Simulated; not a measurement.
Level of theory: DFT PBE, scalar-relativistic, plane waves, PAW. All cells share a 420 eV cutoff and Γ-centred k meshes spaced at most 0.3 Å⁻¹ (0.19 for metals, 2π included).

All energies are static (0 K, no zero-point motion). Larger cells and other orderings weren't all tried, so the list isn't exhaustive. The k mesh leaves about 4 meV/atom of noise in metals. No run is spin-polarised.

6 distinct structures were compared, and only named types are asked about.

Question: Which is lower for Y3Pd, the TiAl3 (D0_22) or the BiF3 (D0_3) structure, and by how much?

Answer: The TiAl3 (D0_22) structure, by 83 meV/atom. It takes 26.3 Å³/atom against 26.2.

Question: Which is lower for Y3Pd, the Li3N or the BiF3 (D0_3) structure, and by how much?

Answer: The BiF3 (D0_3) structure, by 51 meV/atom. It takes 26.2 Å³/atom against 32.3.

Question: Which is lower for Y3Pd, the Cu3Au (L1_2) or the Li3N structure, and by how much?

Answer: The Cu3Au (L1_2) structure, by 139 meV/atom. It takes 26.2 Å³/atom against 32.3.

Timing: 8 of the runs behind this (PBE cell relaxation) took 4.3 s to 2.3 min of wall time each (median 36 s), on 1 to 4 threads of various Arm Neoverse and Intel Xeon processors. The hosts were shared, so the times are rough. The program was a development build.
